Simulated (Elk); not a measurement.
## Band structure of MnBr2

```yaml
crystal:
  lattice:
    - [3.87142, 0.00000, 0.00000]
    - [-1.93571, 3.35275, 0.00000]
    - [0.00000, 0.00000, 6.48343]
  atoms:
    - { symbol: Mn, position: [0.00000, 0.00000, 0.00000] }
    - { symbol: Br, position: [0.33333, 0.66667, 0.23213] }
    - { symbol: Br, position: [0.66667, 0.33333, 0.76787] }
```

Atoms are numbered in the order listed.

The cell is the one relaxed in the Materials Project (mp-28306), not relaxed further here; entries there can be hypothetical.

Runs of this kind can end on a higher state of the open shell or of the magnetic order, so this needn't be the ground state of the method.

Theory: Elk 11.2.3 with local patches, DFT, PBE, all-electron APW+lo, Dirac cores, scalar-relativistic bands.

Settings: a Γ-centred 8×8×5 k mesh, Fermi–Dirac smearing of 0.0136 eV, R·Kmax = 8 on the mean sphere radius, lmax = 10, spin-polarised from start moments Mn1 up, ending with a cell moment of 5.00 μB; no run of a second program bears this one out, and levels, gaps and moments can depend on Elk's basis and start.

Points in fractions of the reciprocal vectors of this cell: Γ (0, 0, 0), M (0.5, 0, 0), K (0.333, 0.333, 0), A (0, 0, 0.5), L (0.5, 0, 0.5), H (0.333, 0.333, 0.5). The path joins them by straight lines in the order Γ–M–K–Γ–A–L–H–A–L; legs that retrace an earlier one aren't tabulated. Energies are in eV from the top of the valence band.

Question: List the spin-down levels at H between -5 and 5 eV.

Answer: -3.90, -3.75 (×2), -3.00, -2.14 (×2), 1.99, 2.14 (×2), 2.80 (×2).

Question: List the spin-up levels at Γ between -5 and 5 eV.

Answer: -4.86, -3.64 (×2), -2.33 (×2), -2.01, -1.48 (×2), -1.39, -0.06 (×2), 2.88, 4.66.

Question: List the spin-down levels at L between -5 and 5 eV.

Answer: -4.53, -4.02, -2.35, -2.31, -2.29, -2.16, 1.48, 2.18, 2.24, 2.79, 2.93.

Question: What is the band gap?

Answer: 1.47 eV, indirect from A (0, 0, 0.5) to M (0.5, 0, 0).

Question: What is the character of the state at the top of the valence band on the path?

Answer: Br p 47 %, Mn d 41 % inside the spheres, with 12 % between them (or in higher l).

Question: What is the character of the state at the bottom of the conduction band on the path?

Answer: Mn d 73 %, Br p 2 %, Br d 2 % inside the spheres, with 21 % between them (or in higher l).

The Elk run behind this (3 atoms in its input) took 4.6 min of wall time on one thread (processor not recorded).
